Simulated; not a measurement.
# AlGaAs2: an axial (c/a) deformation path

An exercise on one series of results from a longer session: the logs are not shown, and one member is left open.

Method: DFT r2SCAN, scalar-relativistic, plane waves, PAW.

1 further run of the same task is left out (set aside as unsound or not needed). Runs told in other sessions of the task aren't counted.

## The starting structure

It takes space group R3m (No. 160, trigonal). The conventional cell has a = 4.012 Å, b = 4.012 Å, c = 19.651 Å, α = 90.00°, β = 90.00°, γ = 120.00°. Al (site symmetry 3m) is surrounded by 4 As at 2.45 to 2.46 Å. Ga (site symmetry 3m) has 4 As at 2.46 Å in its first shell of neighbours. As (site symmetry 3m) has 3 Ga at 2.46 Å and 1 Al at 2.46 Å in its first shell of neighbours. Around As (site symmetry 3m) lie 3 Al at 2.45 Å and 1 Ga at 2.46 Å.

Coordinates:

```
CELL_PARAMETERS angstrom
2.00591 1.15811 6.55025
-2.00591 1.15811 6.55025
0.00000 -2.31622 6.55025
ATOMIC_POSITIONS crystal
Al 0.99970 0.99970 0.99970
Ga 0.50021 0.50021 0.50021
As 0.12486 0.12486 0.12486
As 0.62523 0.62523 0.62523
```

It goes back to an entry of the Materials Project, which need not be the stable form.

It is the result of an earlier relaxation at this level (volume 22.82 Å³/atom; gap on the mesh: 1.34 eV).

Set-up of the first run:

At fixed volume and fractional coordinates, lengths along (0.000, 0.000, 1.000) are scaled against those across it; ρ is that ratio over its starting value.

input.yaml reads:

```yaml
crystal:
  lattice:
    - [2.1175687187, 1.2225788698, 5.8776517366]
    - [-2.1175687187, 1.2225788698, 5.8776517366]
    - [0.0, -2.4451577396, 5.8776517366]
  atoms:
    - { symbol: Al, position: [0.9997014526, 0.9997014526, 0.9997014526] }
    - { symbol: Ga, position: [0.5002093934, 0.5002093934, 0.5002093934] }
    - { symbol: As, position: [0.1248616695, 0.1248616695, 0.1248616695] }
    - { symbol: As, position: [0.6252284845, 0.6252284845, 0.6252284845] }
basis:
  ecutwfc: 500
kpoints:
  mp_grid: { grid: [12, 12, 12] }
hamiltonian:
  xc: r2scan
scf:
  occupations: { method: gaussian, width: 0.05 }
output:
  forces: true
  stress: true
  eigenvalues: true
```

On the command line:

```console
dft run input.yaml --threads 1 --pin off --max-ram 2560MiB --backend cpu --events-out ev --progress --plain --runs-dir out
```

Steps of the session up to this table: Point ρ = 0.850; ρ = 1.200; Point ρ = 0.920; At ρ = 1.100.

One of the session's tables, all rows but one given; the rest of the session is left out.

It belongs to the step «The scan collected». The scan, with free energies counted from the undisturbed cell:

```
    ρ  ΔE (meV/atom)  pressure (GPa)  gap on the mesh (eV)
0.850          228.0             3.5                  0.43
0.920              ?               ?                     ?
1.000            0.0             0.0                  1.34
1.100           62.7             1.0                  1.14
1.200          213.3             3.5                  0.32
```

Estimate the missing values for ρ = 0.920.

Worked estimate for «ΔE (meV/atom)». A straight line through the neighbours (0.850, 228.0) and (1.000, 0.0) gives 228.0 + (0.0 − 228.0) × (0.920 − 0.850) / (1.000 − 0.850) = 121.6; a parabola fitted to 3 rows on both sides gives 73.5.

**Answer.** ΔE (meV/atom): 56.0; pressure (GPa): 0.9; gap on the mesh (eV): 0.83. In «ΔE (meV/atom)» the line misses by +65.6 and the parabola by +17.5.

Wall times with 4 atoms in the input, where recorded: r2SCAN single point (4 runs), 74 s to 1.7 min each on one thread of Intel Xeon at 2.7 GHz; r2SCAN cell relaxation, 2.3 min on one thread of Intel Xeon 6975P-C (Granite Rapids). The times give a sense of scale, and aren't a controlled comparison. The hosts were shared, so the times are rough. The program was a development build.
